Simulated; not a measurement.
## What DFT gives for CrO3

```
CELL_PARAMETERS angstrom
2.39450 4.27850 0.00000
2.39450 -4.27850 0.00000
0.00000 0.00000 -5.74300
ATOMIC_POSITIONS crystal
O 0.14200 0.45800 0.75000
O 0.45800 0.14200 0.25000
Cr 0.90000 0.10000 0.75000
Cr 0.10000 0.90000 0.25000
O 0.88300 0.88300 0.00000
O 0.88300 0.88300 0.50000
O 0.65800 0.20800 0.75000
O 0.20800 0.65800 0.25000
```

Single point with r2SCAN, collinear spin. Cutoff 500 eV, PAW datasets, 5×5×3 Γ-centred k mesh, fermi-dirac filling (width 0.0357 eV).

The state carries no moments; the state need not be the lowest.

- Charges: Bader charges in e: Cr +2.18, O -0.98 to -0.60. In the mean Cr gives up most and O takes most.
- Contacts: O–Cr at 1.52 Å: least valence density 2.33 e/Å³ and ELF 0.43 there. Both are smooth PAW fields, read partly inside the augmentation spheres.
- Forces: The largest is on O2 (and as large on other atoms): 6.53 eV/Å, components (5.49, -3.52, 0.00). It makes 128° with the line to a nearest neighbour, Cr4 at 1.52 Å.
- Electronic structure: The gap is 1.88 eV, indirect or between spins (the least direct gap found is 2.00 eV).

Caveats: forces this large suggest misplaced atoms in the database entry; atoms or cell far from equilibrium.

Cost: the run behind this (8 atoms in its input) needed 2.3 min of wall time on one thread of Intel Xeon 6975P-C (Granite Rapids). Launch command: `dft run input.yaml --threads 1 --pin off --max-ram 2560MiB --backend cpu --events-out ev --progress --plain --runs-dir out`. The host was shared, and the program was a development build.
